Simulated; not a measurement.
Crystal: TaGa3.

```
Ta Ga
1.0
    -1.89500    1.89500    4.47000
     1.89500   -1.89500    4.47000
     1.89500    1.89500   -4.47000
Ta Ga
1 3
Cartesian
  0.0000 0.0000 0.0000
  1.8950 0.0000 2.2350
  0.0000 1.8950 2.2350
  0.0000 0.0000 4.4700
```

```yaml
Program: an electronic-structure code
Task: relaxation of cell and atoms
Functional: PBEsol
Potentials_or_basis: built-in PAW
Cutoff: "420 eV (not typed: the program's choice for these potentials)"
k_mesh: 10 × 10 × 10
Occupations: fermi-dirac, width 0.05 eV
Spin: no spin polarisation
```

At the start: volume 16.05 Å³/atom.

Task: How do energy, volume and symmetry change on relaxing?

Result: It ends after 6 steps and the volume is 15.39 Å³/atom (-4.1 %); space group I4/mmm (No. 139, to 0.05 Å).

Step by step:
```
step  energy change (eV)  largest force (eV/Å)  volume (Å³)
   1              0.0000                0.0000        64.21
   2             -0.0520                0.0000        60.20
   3             -0.0682                0.0000        61.72
   4             -0.0687                0.0000        61.56
   5             -0.0687                0.0000        61.56
   6             -0.0677                0.0000        61.56
```

Final structure:
```
Ta Ga
1.0
    -1.88829    1.88829    4.31618
     1.88829   -1.88829    4.31618
     1.88829    1.88829   -4.31618
Ta Ga
1 3
Cartesian
  0.0000 0.0000 0.0000
  1.8883 0.0000 2.1581
  0.0000 1.8883 2.1581
  0.0000 0.0000 4.3162
```

Caveat: the plane-wave basis is chosen anew once the cell has moved, so the energies of steps on either side of that aren't comparable; the PAW data sets come from PBE, with cores solved anew for the run's functional, which leaves a small shift of forces and pressure.

Time and hardware: the PBEsol cell relaxation behind this (4 atoms in its input) took 32 s of wall time on 2 threads of Intel Xeon Platinum 8375C (Ice Lake), with a peak memory of 0.55 GiB. The command was `dft run input.yaml --threads 2 --pin off --max-ram 5632MiB --backend cpu --events-out ev --progress --plain --runs-dir out`. The host was shared with other jobs. The program was a development build.
